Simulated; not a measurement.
A series in volume scale on GaP

Results calculated with an electronic-structure code, not measured. Free energy against uniform scaling of the volume at fixed shape and fractions; periodic cell, basis, potentials, k mesh and filling as listed.

The cell before it is scaled or strained (space group P6_3mc, No. 186):
```
GaP
1.0
      3.8417     0.0000     0.0000
     -1.9209     3.3270     0.0000
      0.0000     0.0000     6.3329
Ga P
2 2
Direct
  0.66667 0.33333 0.50005
  0.33333 0.66667 0.00005
  0.66667 0.33333 0.87395
  0.33333 0.66667 0.37395
```

Settings of every row: functional PBEsol; dispersion D3(BJ); accuracy low; potentials PAW; wave cutoff 653.07 eV; density cutoff 2612.3 eV; k mesh 5x5x3; k shift 0x0x0; occupations cold; smearing width 0.1 eV; spin none.

Limits: loose SCF threshold; the cell comes from a prototype or a list of computed structures and needn't be the stable phase.

```
row  volume scale  V (Å³/atom)  energy above lowest point (meV/atom)
  1          0.88       17.807                                  54.3
  2          0.92       18.617                                  14.7
  3          0.96       19.426                                     0
  4             1       20.236                                     ?
  5          1.04       21.045                                  26.3
  6          1.08       21.855                                    60
  7          1.12       22.664                                 103.8
```

Question: what energy above lowest point should row 4 give?

Worked fit of energy above lowest point. Take u = (V_r/V)^(2/3) − 1 with V_r = 20.236 Å³ an atom, which is twice the finite (Eulerian) strain; such expansions in the strain, on which the Birch-Murnaghan equation of state is built, carry the rest volume and the bulk modulus. The shown rows have u = 0.08899, 0.05717, 0.02761, -0.02579, -0.05002, -0.07276. Least squares give energy above lowest point = 5.24 − 514.9 × u + 11739 × u² + 2724 × u³ meV/atom; a parabola predicts inner rows, each left out in turn, worse (root mean square 0.5 against 0.052 meV/atom). All shown rows lie on it to the printed digit. Its lowest point lies at u = 0.0218, or V = 19.59 Å³ an atom, and the curvature there gives the bulk modulus at fixed shape and fractions, B = (4/9)(1 + u)² E″(u)/V = 90.4 GPa. Letting shape and atoms relax would as a rule lower it, by much in layered, chain or molecular crystals. The withheld row has u = 0, so the fit gives 5.24 − 514.9 × (0) + 11739 × (0)² + 2724 × (0)³ = 5.2 meV/atom.

The calculation gave 5.2 meV/atom. The fit meets it to the printed digit.

Time and hardware: 7 timed runs behind this (inputs of 4 atoms) took 2.5 to 3.1 s of wall time each (median 2.9 s), on one thread of Arm Neoverse V2. The hosts were shared, and the program was a development build.
